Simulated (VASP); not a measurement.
# BaZrO3 (Pm-3m) in VASP: notebook, part 2 of 2

VASP 6.6.1.

### Step 3. Single point, PBEsol

Contents of INCAR:

```
PREC = Accurate
ENCUT = 900
EDIFF = 1E-6
ISMEAR = 0
SIGMA = 0.02
LREAL = F
LASPH = T
NELM = 60
ALGO = Normal
ISIF = 2
LWAVE = F
LCHARG = T
GGA = PS
LELF = T
LVHAR = T
```

Contents of KPOINTS:

```
Automatic mesh
0
Gamma
  6 6 6
```

Contents of POSCAR:

```
BaZrO3
1.0
    4.1893600000      0.0000000000      0.0000000000
    0.0000000000      4.1893600000      0.0000000000
    0.0000000000      0.0000000000      4.1893600000
Ba Zr O
1 1 3
Direct
    0.0000000000      0.0000000000      0.0000000000
    0.5000000000      0.5000000000      0.5000000000
    0.5000000000      0.0000000000      0.5000000000
    0.5000000000      0.5000000000      0.0000000000
    0.0000000000      0.5000000000      0.5000000000
```

Potentials or basis: VASP PAW PBE potentials, release 64 (Ba_sv, Zr_sv, O_h).

Run with:

```sh
$ cat potpaw_PBE.64/Ba_sv/POTCAR potpaw_PBE.64/Zr_sv/POTCAR potpaw_PBE.64/O_h/POTCAR > POTCAR
$ mpirun -np 1 vasp_std > vasp.out
```

OUTCAR:

```text
PREC = Accurate
   ENCUT = 900
   EDIFF = 1E-6
   ISMEAR = 0
   LREAL = F
   LASPH = T
   NELM = 60
   ISIF = 2
   GGA = PS

 ion  position               nearest neighbor table
   1  0.000  0.000  0.000-   3 2.96   4 2.96   5 2.96   3 2.96   5 2.96   4 2.96   5 2.96   5 2.96
                             3 2.96   4 2.96   3 2.96   4 2.96   2 3.63   2 3.63   2 3.63   2 3.63
   2  0.500  0.500  0.500-   3 2.09   4 2.09   5 2.09   4 2.09   3 2.09   5 2.09   1 3.63   1 3.63
                             1 3.63   1 3.63   1 3.63   1 3.63   1 3.63   1 3.63
   3  0.500  0.000  0.500-   2 2.09   2 2.09   1 2.96   1 2.96   1 2.96   1 2.96
   4  0.500  0.500  0.000-   2 2.09   2 2.09   1 2.96   1 2.96   1 2.96   1 2.96
   5  0.000  0.500  0.500-   2 2.09   2 2.09   1 2.96   1 2.96   1 2.96   1 2.96

  LATTYP: Found a simple cubic cell.
 ALAT       =     4.1893600000

  Lattice vectors:

 A1 = (   4.1893600000,   0.0000000000,   0.0000000000)
 A2 = (   0.0000000000,   4.1893600000,   0.0000000000)
 A3 = (   0.0000000000,   0.0000000000,   4.1893600000)

Analysis of symmetry for initial positions (statically):
=====================================================================
 Subroutine PRICEL returns:
 Original cell was already a primitive cell.

 Routine SETGRP: Setting up the symmetry group for a
 simple cubic supercell.

 Subroutine GETGRP returns: Found 48 space group operations
 (whereof 48 operations were pure point group operations)
 out of a pool of 48 trial point group operations.

The static configuration has the point symmetry O_h .

Analysis of symmetry for dynamics (positions and initial velocities):
=====================================================================
 Subroutine PRICEL returns:
 Original cell was already a primitive cell.

 Routine SETGRP: Setting up the symmetry group for a
 simple cubic supercell.

 Subroutine GETGRP returns: Found 48 space group operations
 (whereof 48 operations were pure point group operations)
 out of a pool of 48 trial point group operations.

The dynamic configuration has the point symmetry O_h .

 Subroutine INISYM returns: Found 48 space group operations
 (whereof 48 operations are pure point group operations),
 and found     1 'primitive' translations

----------------------------------------------------------------------------------------

                                     Primitive cell

  volume of cell :      73.5264

  direct lattice vectors                    reciprocal lattice vectors
     4.189360000  0.000000000  0.000000000     0.238699945  0.000000000  0.000000000
     0.000000000  4.189360000  0.000000000     0.000000000  0.238699945  0.000000000
     0.000000000  0.000000000  4.189360000     0.000000000  0.000000000  0.238699945

  length of vectors
     4.189360000  4.189360000  4.189360000     0.238699945  0.238699945  0.238699945

  position of ions in fractional coordinates (direct lattice)
     0.000000000  0.000000000  0.000000000
     0.500000000  0.500000000  0.500000000
     0.500000000  0.000000000  0.500000000
     0.500000000  0.500000000  0.000000000
     0.000000000  0.500000000  0.500000000

  ion indices of the primitive-cell ions
   primitive index   ion index
                 1           1
[... 30 lines left out ...]

 Following reciprocal coordinates:
            Coordinates               Weight
  0.000000  0.000000  0.000000      1.000000
  0.166667  0.000000  0.000000      6.000000
  0.333333  0.000000  0.000000      6.000000
  0.500000  0.000000  0.000000      3.000000
  0.166667  0.166667  0.000000     12.000000
  0.333333  0.166667  0.000000     24.000000
[... 12 lines left out ...]
  0.500000  0.500000  0.333333      6.000000
  0.500000  0.500000  0.500000      1.000000
   k-points           NKPTS =     20   k-points in BZ     NKDIM =     20   number of bands    NBANDS=     24
   number of dos      NEDOS =    301   number of ions     NIONS =      5
   total plane-waves  NPLWV =  74088
   dimension x,y,z NGX =    42 NGY =   42 NGZ =   42
   dimension x,y,z NGXF=    84 NGYF=   84 NGZF=   84
   ions per type =               1   1   3
   NGX,Y,Z   is equivalent  to a cutoff of  16.67, 16.67, 16.67 a.u.
   NGXF,Y,Z  is equivalent  to a cutoff of  33.33, 33.33, 33.33 a.u.
 SYSTEM =  unknown system
   PREC   = accura    normal or accurate (medium, high low for compatibility)
   ISTART =      0    job   : 0-new  1-cont  2-samecut
   ICHARG =      2    charge: 1-file 2-atom 10-const
   ISPIN  =      1    spin polarized calculation?
   LNONCOLLINEAR =      F non collinear calculations
   LSORBIT =      F    spin-orbit coupling
   LASPH  =      T    aspherical Exc in radial PAW
   ENCUT  =  900.0 eV  66.15 Ry    8.13 a.u.  10.25 10.25 10.25*2*pi/ulx,y,z
   NELM   =     60;   NELMIN=  2; NELMDL= -5     # of ELM steps
   EDIFF  = 0.1E-05   stopping-criterion for ELM
   LREAL  =      F    real-space projection
   EDIFFG = 0.1E-04   stopping-criterion for IOM
   NSW    =      0    number of steps for IOM
   IBRION =     -1    ionic relax: 0-MD 1-quasi-New 2-CG
   NFREE  =      0    steps in history (QN), initial steepest desc. (CG)
   ISIF   =      2    stress and relaxation
   ISYM   =      2    0-nonsym 1-usesym 2-fastsym
   POTIM  = 0.5000    time-step for ionic-motion
   TEBEG  =    0.0;   TEEND  =   0.0 temperature during run
   PSTRESS=    0.0 pullay stress
   NELECT =      40.0000    total number of electrons
   NUPDOWN=      -1.0000    fix difference up-down
   EMIN   =  10.00;   EMAX   =-10.00  energy-range for DOS
   EFERMI =   0.00;   METHOD = LEGACY
   ISMEAR =     0;   SIGMA  =   0.02  broadening in eV -4-tet -1-fermi 0-gaus
   EFERMI_NEDOS =   21; number of points for ismear=-14 and -15
   IALGO  =     38    algorithm
   IMIX   =      4    mixing-type and parameters
     AMIX     =   0.40;   BMIX     =  1.00
     AMIX_MAG =   1.60;   BMIX_MAG =  1.00
  volume/ion in A,a.u.               =      14.71        99.24
  Fermi-wavevector in a.u.,A,eV,Ry     =   1.336433  2.525492 24.300724  1.786053
  Thomas-Fermi vector in A             =   2.465060
   LORBIT       =      0    0 simple, 1 ext, 2 COOP (PROOUT), +10 PAW based schemes
   GGA     = PS    functional components
   LHFCALC =     F    Hartree Fock is set to
   AEXX    =    0.0000 exact exchange contribution
   IVDW    =     0    specifies the selected vdW correction
   LEPSILON=     F    determine dielectric tensor
   LRPA    =     F    only Hartree local field effects (RPA)
 non-spin polarized calculation
 Gauss-broadening in eV      SIGMA  =   0.02
  energy-cutoff  :      900.00
  volume of cell :       73.53
 maximum number of plane-waves:      4632
 NGX is ok and might be reduce to    42
   NGX = 21   NGY = 21   NGZ = 21

 number of electron      40.0000012 magnetization

 Free energy of the ion-electron system (eV)
  ---------------------------------------------------
  ext. energy  EPLUGINS =         0.00000000
  ---------------------------------------------------
  free energy    TOTEN  =       -43.64166443 eV

  energy without entropy =      -43.64166443  energy(sigma->0) =      -43.64166443

 E-fermi :   4.0592     XC(G=0): -11.0329

 val. band max:        3.9543986555   @ k =   0.5000   0.5000   0.5000
 cond. band min:       7.0690911343   @ k =   0.0000   0.0000   0.0000
 fundamental gap:      3.1146924788
 Fermi energy:         4.0591760179

 k-point     1 :       0.0000    0.0000    0.0000
  band No.  band energies     occupation
      1     -42.9088      2.00000
      2     -21.2775      2.00000
      3     -21.1208      2.00000
      4     -21.1208      2.00000
      5     -21.1208      2.00000
      6     -12.3344      2.00000
[... 529 lines left out ...]
     23       9.8668      0.00000
     24      10.9661      0.00000

------------------------ aborting loop because EDIFF is reached ----------------------------------------

  FORCE on cell =-STRESS in cart. coord.  units (eV):
  Direction    XX          YY          ZZ          XY          YZ          ZX
  --------------------------------------------------------------------------------------
  -------------------------------------------------------------------------------------
  Total       -0.1041072     -0.1041072     -0.1041072     -0.0000000     -0.0000000      0.0000000
  in kB       -2.2685503     -2.2685503     -2.2685503     -0.0000000     -0.0000000      0.0000000
  external PRESSURE =      -2.2685503 kB  Pullay stress =       0.0000000 kB

 VOLUME and BASIS-vectors are now :
 -----------------------------------------------------------------------------
  energy-cutoff  :      900.00
  volume of cell :       73.53
      direct lattice vectors                 reciprocal lattice vectors
     4.189360000  0.000000000  0.000000000     0.238699945  0.000000000  0.000000000
     0.000000000  4.189360000  0.000000000     0.000000000  0.238699945  0.000000000
     0.000000000  0.000000000  4.189360000     0.000000000  0.000000000  0.238699945

 POSITION                                       TOTAL-FORCE (eV/Angst)
 -----------------------------------------------------------------------------------
      0.00000      0.00000      0.00000         0.000000      0.000000      0.000000
      2.09468      2.09468      2.09468         0.000000      0.000000      0.000000
      2.09468      0.00000      2.09468         0.000000      0.000000      0.000000
      2.09468      2.09468      0.00000         0.000000      0.000000      0.000000
      0.00000      2.09468      2.09468         0.000000      0.000000      0.000000
 -----------------------------------------------------------------------------------
    total drift:                                0.000000     -0.000000     -0.000000

  FREE ENERGIE OF THE ION-ELECTRON SYSTEM (eV)
  ---------------------------------------------------
  free  energy   TOTEN  =       -43.6416644291 eV

  energy  without entropy=      -43.6416644291  energy(sigma->0) =      -43.64166443
```

OSZICAR:

```text
N       E                     dE             d eps       ncg     rms          rms(c)
DAV:   1     0.471148270196E+03    0.47115E+03   -0.29917E+04   960   0.251E+03
DAV:   2     0.748476906063E+01   -0.46366E+03   -0.45704E+03  1224   0.483E+02
DAV:   3    -0.487786463535E+02   -0.56263E+02   -0.56081E+02  1512   0.146E+02
DAV:   4    -0.504132341614E+02   -0.16346E+01   -0.16334E+01  1312   0.243E+01
DAV:   5    -0.504672850962E+02   -0.54051E-01   -0.54042E-01  1432   0.323E+00    0.294E+01
DAV:   6    -0.437477838261E+02    0.67195E+01   -0.42179E+01  1304   0.413E+01    0.138E+01
DAV:   7    -0.436885884117E+02    0.59195E-01   -0.33155E+00  1440   0.109E+01    0.798E+00
DAV:   8    -0.436432989462E+02    0.45289E-01   -0.34014E-01  1304   0.535E+00    0.667E-01
DAV:   9    -0.436410313774E+02    0.22676E-02   -0.57961E-02  1448   0.141E+00    0.483E-01
DAV:  10    -0.436419451053E+02   -0.91373E-03   -0.13115E-02  1416   0.106E+00    0.258E-01
DAV:  11    -0.436416454638E+02    0.29964E-03   -0.18724E-03  1312   0.404E-01    0.300E-02
DAV:  12    -0.436416651581E+02   -0.19694E-04   -0.12435E-04  1320   0.875E-02    0.163E-02
DAV:  13    -0.436416644291E+02    0.72899E-06   -0.71301E-06  1416   0.187E-02
   1 F= -.43641664E+02 E0= -.43641664E+02  d E =-.188626E-15
```

Run time: 62 s. Hardware: 1 thread of AMD EPYC 9R14 (Zen 4), shared host; peak memory 0.28 GiB.

What came out:

```yaml
Free_energy: -43.6417 eV
Pressure: -0.2 GPa
Band_gap_on_the_k_mesh: 3.11 eV, indirect (least direct gap 3.33 eV)
```

Caveat: the cutoff is under 1.25 times the usual one of these potentials, so pressure, stress and relaxed cells hold a basis-set (Pulay) error; the PAW data sets were made with another functional, which shifts forces and pressure a little; spin-orbit coupling is left out, which moves the levels of the heavy elements. As with any semilocal functional, this PBEsol gap is likely too small.

### Step 4. Single point, r2SCAN

Contents of INCAR:

```
PREC = Accurate
ENCUT = 520
EDIFF = 1E-6
ISMEAR = 0
SIGMA = 0.02
LREAL = F
LASPH = T
NELM = 60
ALGO = Normal
ISIF = 2
LWAVE = F
LCHARG = T
METAGGA = R2SCAN
LMIXTAU = T
LELF = T
LVHAR = T
```

KPOINTS is that of step 3.

POSCAR is that of step 3.

Potentials or basis: VASP PAW PBE potentials, release 64 (Ba_sv, Zr_sv, O).

Run with:

```sh
$ cat potpaw_PBE.64/Ba_sv/POTCAR potpaw_PBE.64/Zr_sv/POTCAR potpaw_PBE.64/O/POTCAR > POTCAR
$ mpirun -np 1 vasp_std > vasp.out
```

It took 2.5 min on 1 thread of AMD EPYC 9R14 (Zen 4), shared host; peak memory 0.18 GiB.

It converged, with:

```
Free energy            : -85.0944 eV
Pressure               : 2.9 GPa
Band gap on the k mesh : 3.71 eV, indirect (least direct gap 3.95 eV)
```

Levels at points of the mesh, in eV from the valence-band top:
```
           k point  band 18  band 19  band 20  band 21  band 22  band 23
(0.00, 0.00, 0.00)    -0.24    -0.24    -0.24     3.71     3.71     3.71
(0.50, 0.00, 0.00)    -1.69    -0.48    -0.48     4.15     6.24     6.24
(0.50, 0.50, 0.00)    -0.94    -0.82    -0.08     6.21     6.21     7.00
(0.50, 0.50, 0.50)     0.00     0.00     0.00     6.63     6.63     6.63
```

Caveat: the PAW data sets were made with another functional, which shifts forces and pressure a little; spin-orbit coupling is left out, which moves the levels of the heavy elements. r2SCAN opens gaps a little over a GGA but as a rule still falls short of measured ones.

### Step 5. Overview

| level | potentials or basis | cutoff (eV) | smearing | gap on the mesh (eV) | pressure (GPa) |
| --- | --- | --- | --- | --- | --- |
| PBEsol | VASP PAW PBE potentials, release 64 (Ba_sv, Zr_sv, O) | 520 | gaussian 0.5 eV | 3.11 | 0.1 |
| PBEsol | VASP PAW PBE potentials, release 64 (Ba_sv, Zr_sv, O_h) | 900 | gaussian 0.02 eV | 3.11 | -0.2 |
| r2SCAN | VASP PAW PBE potentials, release 64 (Ba_sv, Zr_sv, O) | 520 | gaussian 0.02 eV | 3.71 | 2.9 |

Alike in all rows: task single point; no spin polarisation; cell as given; k mesh 6 × 6 × 6.

Caveats: the PAW data sets were made with another functional, which shifts forces and pressure a little; spin-orbit coupling is left out, which moves the levels of the heavy elements; the cutoff is under 1.25 times the usual one of these potentials, so pressure, stress and relaxed cells hold a basis-set (Pulay) error (some runs).

Absolute energies hang on the potentials; compare differences alone.
